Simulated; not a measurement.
# AgPd (R-3m): a series of runs

Runs on AgPd. Level: HSE06. Tasks: single point, equation of state.

Everything below comes from runs of the program. Logs are shortened: lines on timing, memory, paths and dates and some standing lists are left out, and cuts for length are marked.

## Step 1: The crystal as given

It takes space group R-3m (No. 166, trigonal). The conventional cell has a = 2.824 Å, b = 2.824 Å, c = 13.903 Å, α = 90.00°, β = 90.00°, γ = 120.00°. Ag (site symmetry -3m) is surrounded by 6 Ag at 2.82 Å and 6 Pd at 2.83 Å. Pd (site symmetry -3m) is surrounded by 6 Pd at 2.82 Å and 6 Ag at 2.83 Å.

The cell comes from a database or a generator and needn't be the stable form of this composition.

## Step 2: Single point, HSE06, 15.04 Å³/atom (volume scaled by 0.94)

Contents of input:

```
crystal:
  lattice:
    - [1.3831195691, 0.7985444555, 4.5397501087]
    - [-1.3831195691, 0.7985444555, 4.5397501087]
    - [0.0, -1.597088911, 4.5397501087]
  atoms:
    - { symbol: Ag, position: [0.0, 0.0, 0.0] }
    - { symbol: Pd, position: [0.5, 0.5, 0.5] }
hamiltonian:
  xc: hse06
  pseudopotentials: { kind: paw }
kpoints:
  mp_grid: { grid: [6, 6, 6] }
scf:
  occupations: { method: fermi_dirac, width: 0.05 }
output:
  forces: true
  stress: true
  eigenvalues: true
```

Potentials or basis: built-in PAW.

Standard output:

```text
Warning: output.stress: scf.convergence.dr2_threshold = 1e-7 eV (the SCF's general default) is looser than the 2e-10 eV advised for a printed stress (1e-10 eV for each atom of the cell: 2). What an SCF threshold leaves in a stress goes as its square root, and in the free energy as the threshold itself, and one threshold admits the most on a small cell: of the crystals measured, under no hybrid functional and no lock of the moments, on runs that ended without the residual-converged pass, on stresses that held no estimate of that error, the worst erred by over 100 MPa in a component at 1e-7 eV an atom and by under 5 at 1e-10. Set scf.convergence.dr2_threshold to 2e-10 eV or tighter. The threshold is an SCF's pass mark: one that does not reach it within its budget of iterations ends unconverged, or closes short of it on a stop that the run arms, and scf.convergence.dr2_threshold's page says what that costs each kind of run
Warning: output.stress: scf.exx.energy_threshold = 1e-6 eV is looser than the 2e-8 eV advised for a stress under a hybrid functional (1e-8 eV for each atom of the cell: 2). Every SCF of the exchange loop can meet its threshold on dr2 while the loop round them stops early: no threshold on dr2 bounds what that leaves in the stress. Set scf.exx.energy_threshold to 2e-8 eV or tighter. The threshold is the loop's pass mark: a loop that does not reach it within its budget of cycles ends unconverged, and scf.exx.energy_threshold's page has the law
basis.fft_grid_basis auto: the FFT boxes are laid along the combinations [[1, 0, -1], [0, 1, -1], [0, 0, 1]] of the cell's own vectors, 2.766, 2.766 and 4.812 Å long. The dense box has 20×20×36 points. Along the cell's own vectors, as sized, it would have 36×36×36, 3.24 times as many. Of the 12 symmetry operations that the crystal satisfies within crystal.symmetry.tolerance (time reversal apart; of a slab, those that keep its plane) the dense box along the cell's own vectors carries 12, and the one as laid loses 8 of those. basis.fft_grid_basis: typed keeps the cell's own vectors: state it where this run's energies or levels are differenced outside the engine with another run's, or held beside a run that keeps those vectors.
GPUs: using 1 of 1 available (devices: 1).
Engine: dft, x86_64-unknown-linux-gnu
Pseudopotentials: kind: paw
Pseudopotential: Ag, paw, valence charge 19, recommended cutoff 420 eV (normal), Ag.paw
Pseudopotential: Pd, paw, valence charge 18, recommended cutoff 420 eV (normal), Pd.paw
Functional definition: HSE06
  parameter a = 0.25
  parameter omega = 0.11/bohr
  exchange = pbe_x - a*pbe_x_sr(omega) + a*exact_x_sr(omega)
  correlation = pbe_c
device memory: the entry about to start is reckoned to put 0.6 GiB on a device that reports 73.5 GiB free (of which the cap on the GPU budget leaves the run 18.0 GiB)
GPU FFT provider: cuFFT
GPU libraries: cuBLAS 13.8.2, cuFFT 12.4.0, cuSOLVER 12.3.4
Crystal: 2 atoms, lattice volume = 30.084 Å³
Basis set: ecut = 420 eV, 585 PW (Γ), FFT grids on a1−a3, a2−a3, a3, exchange–correlation on 40×40×72 points (8 copies of the dense FFT grid, shifted against one another)
Bands: 23, of which v1, the nominal top of the filled ones, is band 19 counted from 1 (18 counted from 0)
Symmetry: 12 space group operations
Space group: R-3m (ITA 166), of the structure as read, at distance tolerance 3.1e-5 Å
k-points: 32 of 216
Non-local potential: Ag, projectors of the file, l = 0: 3, l = 1: 2, l = 2: 2, l = 3: 1
Non-local potential: Pd, projectors of the file, l = 0: 2, l = 1: 2, l = 2: 2, l = 3: 1
PAW form: soft (Blöchl's): semilocal exchange-correlation on the pseudo side does not see the compensation charge
PAW frozen core: Ag, regenerated for the run's functional, and the local potential with it (the file was generated under x = pbe(κ = 0.804, μ = 0.2195149727645171), c = pbe(β = 0.06672455060314922))
PAW frozen core: Pd, regenerated for the run's functional, and the local potential with it (the file was generated under x = pbe(κ = 0.804, μ = 0.2195149727645171), c = pbe(β = 0.06672455060314922))
[... 53 lines left out ...]
SCF iter   3: F=—  HF=-14569.247289 eV  |F-HF|=—  |Δ(HF+E_count)|=   4.33e-7  Δρ=1.70e-5  dr2=3.95e-8  ethr=4.71e-10  ⟨swp⟩=3.8  Hψ=1848  notcnv=0  defer=1
SCF iter   4: F=-14569.247289 eV  HF=-14569.247289 eV  |F-HF|=4.00e-11  |Δ(HF+E_count)|=   1.42e-8  Δρ=1.67e-6  dr2=3.09e-9  ethr=9.52e-11  ⟨swp⟩=3.2  Hψ=1734  notcnv=0
SCF 3 converged in 4 iterations: F = -14569.247289 eV  dr2 = 3.09e-9
  Residual-converged pass: ⟨swp⟩=3.0  Hψ=1453  notcnv=0  max |occ|·‖R‖ = 2.4e-6 eV (tolerance 2.4e-6 eV)  dr2=3.10e-9  dr2_onsite=2.32e-10  max |Δocc| = 1.3e-11
hybrid outer 2: dexx = +1.065e-6 eV, tail = 5.64e-8 eV, Δε = 2.56e-3 eV (about 8.84e-5 eV left of the loop's levels)
hybrid SCF converged: 2 outer / 12 inner (+9 warm-up), last move |dexx| = 1.07e-6 eV, tail = 5.64e-8 eV
Stability not checked: this state was not tested for a lower state beside it, because the functional holds exact exchange (a hybrid, or Hartree-Fock), whose exchange loop this test does not read (fock_operator; see scf.lower_state_search)
Free energy (F): -14569.247290 eV
Frozen-core exchange: fock
Harris-Foulkes:  -14569.247290 eV  (|F-HF|=4.00e-11)
Internal energy: -14569.242240 eV  (E = F + TS)
E sigma→0 (E₀):  -14569.244765 eV
Entropy (-TS):   -0.005050 eV (-2.525 meV/atom)
Fermi energy:    19.057751 eV
--- Per-component energies (eV) ---
  E_band       = -417.477035
  E_kinetic    = 1048.162352
  E_local      = -3793.965448  (includes V_loc(G=0)·N_el)
  E_nonlocal   = 299.150351
  E_hartree    = 1661.716264
  E_xc         = -283.859029
  E_vxc        = -355.525478  (∫ρ·V_xc dr)
  E_exx        = -151.049523  (= α·E_x^exact, valence–valence)
  E_paw        = -7580.389287  (= ΣΔE_a)
  E_vpaw       = -636.635353  (= ΣTr[D̂ρ^β])
  E_aug_tail   = 0.000513  (compensation charges beyond the density's cutoff)
  E_ewald      = -5767.873647
  E_core_change = -1.134785  (= ΣΔE_core)
  E_smearing   = -0.005050  (= −TS)
  E_closure    = -0.000000  (closes the sum)
  Σ components = -14569.247290   (vs F -14569.247290, Δ=-1.82e-12)
--- Forces (eV/Å), atoms counted from 1 ---
  atom   1  Ag    -0.00000000     0.00000000    -0.00000000
  atom   2  Pd     0.00000000     0.00000000    -0.00000000
  max |Σ_I F_I| component: 1.01e-28 eV/Å
--- Stress (GPa, compression-positive) ---
       10.014507       0.000000       0.000000
        0.000000      10.014507      -0.000000
        0.000000      -0.000000      10.961385
  P = ⅓ Tr σ = 10.3301 GPa (103.301 kbar)
--- Band table (eV; the first three rows and the last of 32) ---
  k-point 0: bands = ["-77.4415", "-69.1236", "-39.5749", "-39.4929", "-39.4929", "-33.4722", "-33.3640", "-33.3640", "10.8220", "11.9831", "13.3922", "13.3922", "14.4620", "14.4620", "14.8286", "16.3796", "16.3796", "18.0330", "18.0330", "19.8624", "26.2530", "36.3998", "37.1308"]
  k-point 1: bands = ["-77.4355", "-69.1136", "-39.5672", "-39.5527", "-39.5084", "-33.4647", "-33.4549", "-33.3869", "11.7552", "12.4835", "13.1936", "13.8957", "13.9032", "14.4939", "15.1446", "16.0753", "16.4996", "16.9037", "17.8109", "22.3797", "26.6013", "35.3437", "37.6606"]
  k-point 2: bands = ["-77.4232", "-69.0935", "-39.6717", "-39.5518", "-39.5394", "-33.6355", "-33.4491", "-33.4334", "12.0604", "12.9968", "13.5080", "14.2510", "14.4546", "14.7037", "15.0802", "15.5485", "17.3113", "17.8206", "18.2942", "25.0112", "28.0603", "30.2424", "33.4933"]
  k-point 31: bands = ["-77.4415", "-69.1238", "-39.5693", "-39.4927", "-39.4927", "-33.4774", "-33.3640", "-33.3640", "11.6792", "13.1925", "13.4899", "13.4899", "14.2926", "14.8652", "14.8652", "15.6668", "16.0618", "16.0618", "17.6201", "17.6201", "33.5806", "34.1746", "37.9736"]
```

Run time: 14 s. Hardware: 1 × NVIDIA H100 80GB HBM3 with 2 threads of AMD EPYC 7R13 (Zen 3), shared host; peak memory 2.4 GiB.

Results:

* Free energy: -14569.2473 eV
* Pressure: 10.3 GPa
* Band gap on the k mesh: none (metal or under the smearing width)

Caveat: the k mesh is coarse (spacing up to 0.44 Å⁻¹), so the values aren't converged, least of all with exact exchange; the PAW data sets come from PBE, with cores solved anew for the run's functional, which leaves a small shift of forces and pressure; the thresholds are loose for stress.

## Step 3: Single point, HSE06, 15.36 Å³/atom (volume scaled by 0.96)

Changes to input since step 2:

```diff
@@ -2,5 +2,5 @@
   lattice:
-    - [1.3831195691, 0.7985444555, 4.5397501087]
-    - [-1.3831195691, 0.7985444555, 4.5397501087]
-    - [0.0, -1.597088911, 4.5397501087]
+    - [1.3928601686, 0.8041681933, 4.5717212333]
+    - [-1.3928601686, 0.8041681933, 4.5717212333]
+    - [0.0, -1.6083363866, 4.5717212333]
   atoms:
```

Potentials or basis: built-in PAW.

It took 13 s on 1 × NVIDIA H100 80GB HBM3 with 2 threads of AMD EPYC 7R13 (Zen 3), shared host; peak memory 2.5 GiB.

The run converged. Its results:

```
Free energy            : -14569.2810 eV
Pressure               : 6.6 GPa
Band gap on the k mesh : none (metal or under the smearing width)
```

Caveat: the k mesh is coarse (spacing up to 0.44 Å⁻¹), so the values aren't converged, least of all with exact exchange; the PAW data sets come from PBE, with cores solved anew for the run's functional, which leaves a small shift of forces and pressure; the thresholds are loose for stress.

## Step 4: Single point, HSE06, 15.68 Å³/atom (volume scaled by 0.98)

Changes to input since step 3:

```diff
@@ -2,5 +2,5 @@
   lattice:
-    - [1.3928601686, 0.8041681933, 4.5717212333]
-    - [-1.3928601686, 0.8041681933, 4.5717212333]
-    - [0.0, -1.6083363866, 4.5717212333]
+    - [1.4024664044, 0.8097143561, 4.6032513416]
+    - [-1.4024664044, 0.8097143561, 4.6032513416]
+    - [0.0, -1.6194287122, 4.6032513416]
   atoms:
@@ -19 +19,5 @@
   eigenvalues: true
+  write_density: true
+  write_potential: true
+  elf: true
+  volumetric_format: npy
```

Run time: 13 s. Hardware: 1 × NVIDIA H100 80GB HBM3 with 2 threads of AMD EPYC 7R13 (Zen 3), shared host; peak memory 2.5 GiB.

It converged, with:

```yaml
Free_energy: -14569.3009 eV
Pressure: 3.4 GPa
Band_gap_on_the_k_mesh: none (metal or under the smearing width)
```

Caveat: the k mesh is coarse (spacing up to 0.44 Å⁻¹), so the values aren't converged, least of all with exact exchange; the PAW data sets come from PBE, with cores solved anew for the run's functional, which leaves a small shift of forces and pressure; the thresholds are loose for stress.

## Step 5: Single point, HSE06, 16.00 Å³/atom

Contents of input:

```
crystal:
  lattice:
    - [1.4119428162, 0.815185565, 4.6343553347]
    - [-1.4119428162, 0.815185565, 4.6343553347]
    - [0.0, -1.63037113, 4.6343553347]
  atoms:
    - { symbol: Ag, position: [0.0, 0.0, 0.0] }
    - { symbol: Pd, position: [0.5, 0.5, 0.5] }
hamiltonian:
  xc: hse06
  pseudopotentials: { kind: paw }
kpoints:
  mp_grid: { grid: [6, 6, 6] }
scf:
  occupations: { method: fermi_dirac, width: 0.05 }
output:
  forces: true
  stress: true
  eigenvalues: true
```

It took 13 s on 1 × NVIDIA H100 80GB HBM3 with 2 threads of AMD EPYC 7R13 (Zen 3), shared host; peak memory 2.5 GiB.

It converged, with:

| Item | Value |
| --- | --- |
| Free energy | -14569.3085 eV |
| Pressure | 0.5 GPa |
| Band gap on the k mesh | none (metal or under the smearing width) |

Caveat: the k mesh is coarse (spacing up to 0.43 Å⁻¹), so the values aren't converged, least of all with exact exchange; the PAW data sets come from PBE, with cores solved anew for the run's functional, which leaves a small shift of forces and pressure; the thresholds are loose for stress.

## Step 6: Single point, HSE06, 16.32 Å³/atom (volume scaled by 1.02)

Changes to input since step 5:

```diff
@@ -2,5 +2,5 @@
   lattice:
-    - [1.4119428162, 0.815185565, 4.6343553347]
-    - [-1.4119428162, 0.815185565, 4.6343553347]
-    - [0.0, -1.63037113, 4.6343553347]
+    - [1.4212937034, 0.8205843022, 4.6650473241]
+    - [-1.4212937034, 0.8205843022, 4.6650473241]
+    - [0.0, -1.6411686045, 4.6650473241]
   atoms:
@@ -19 +19,5 @@
   eigenvalues: true
+  write_density: true
+  write_potential: true
+  elf: true
+  volumetric_format: npy
```

Potentials or basis: built-in PAW.

It took 14 s on 1 × NVIDIA H100 80GB HBM3 with 2 threads of AMD EPYC 7R13 (Zen 3), shared host; peak memory 2.6 GiB.

It converged, with:

```yaml
Free_energy: -14569.3056 eV
Pressure: -2.0 GPa
Band_gap_on_the_k_mesh: none (metal or under the smearing width)
```

Caveat: the k mesh is coarse (spacing up to 0.43 Å⁻¹), so the values aren't converged, least of all with exact exchange; the PAW data sets come from PBE, with cores solved anew for the run's functional, which leaves a small shift of forces and pressure; the thresholds are loose for stress.

## Step 7: Single point, HSE06, 16.64 Å³/atom (volume scaled by 1.04)

Changes to input since step 6:

```diff
@@ -2,5 +2,5 @@
   lattice:
-    - [1.4212937034, 0.8205843022, 4.6650473241]
-    - [-1.4212937034, 0.8205843022, 4.6650473241]
-    - [0.0, -1.6411686045, 4.6650473241]
+    - [1.4305231419, 0.825912921, 4.695340688]
+    - [-1.4305231419, 0.825912921, 4.695340688]
+    - [0.0, -1.6518258421, 4.695340688]
   atoms:
```

Wall time 17 s (1 × NVIDIA H100 80GB HBM3 with 2 threads of AMD EPYC 7R13 (Zen 3), shared host); peak memory 2.6 GiB.

It converged, with:

```yaml
Free_energy: -14569.2935 eV
Pressure: -4.1 GPa
Band_gap_on_the_k_mesh: none (metal or under the smearing width)
```

Caveat: the k mesh is coarse (spacing up to 0.43 Å⁻¹), so the values aren't converged, least of all with exact exchange; the PAW data sets come from PBE, with cores solved anew for the run's functional, which leaves a small shift of forces and pressure; the thresholds are loose for stress.

## Step 8: Single point, HSE06, 16.96 Å³/atom (volume scaled by 1.06)

Changes to input since step 7:

```diff
@@ -2,5 +2,5 @@
   lattice:
-    - [1.4305231419, 0.825912921, 4.695340688]
-    - [-1.4305231419, 0.825912921, 4.695340688]
-    - [0.0, -1.6518258421, 4.695340688]
+    - [1.4396349999, 0.8311736547, 4.7252481229]
+    - [-1.4396349999, 0.8311736547, 4.7252481229]
+    - [0.0, -1.6623473095, 4.7252481229]
   atoms:
```

It took 15 s on 1 × NVIDIA H100 80GB HBM3 with 2 threads of AMD EPYC 7R13 (Zen 3), shared host; peak memory 2.6 GiB.

It converged, with:

* Free energy: -14569.2734 eV
* Pressure: -5.9 GPa
* Band gap on the k mesh: none (metal or under the smearing width)

Caveat: the k mesh is coarse (spacing up to 0.43 Å⁻¹), so the values aren't converged, least of all with exact exchange; the PAW data sets come from PBE, with cores solved anew for the run's functional, which leaves a small shift of forces and pressure; the thresholds are loose for stress.

## Step 9: Equation of state, HSE06

Potentials or basis: built-in PAW.

This step only gathers the single runs of the series.

Results:

```
Equilibrium volume                        : 16.07 Å³/atom
Bulk modulus at fixed shape and positions : 129 GPa
Pressure derivative of the bulk modulus   : 6.0
```

Energy against volume, from the lowest point:
```csv
volume (Å³/atom),energy (meV/atom)
15.042,30.61
15.362,13.75
15.682,3.81
16.002,0.00
16.322,1.44
16.642,7.51
16.963,17.56
```

Caveat: the k mesh is coarse (spacing up to 0.43 Å⁻¹), so the values aren't converged, least of all with exact exchange; the cell was scaled at fixed shape and fractional positions, which overstates the stiffness of a crystal with free parameters, most of all of layers and chains; the PAW data sets were made with another functional, which shifts forces and pressure a little.
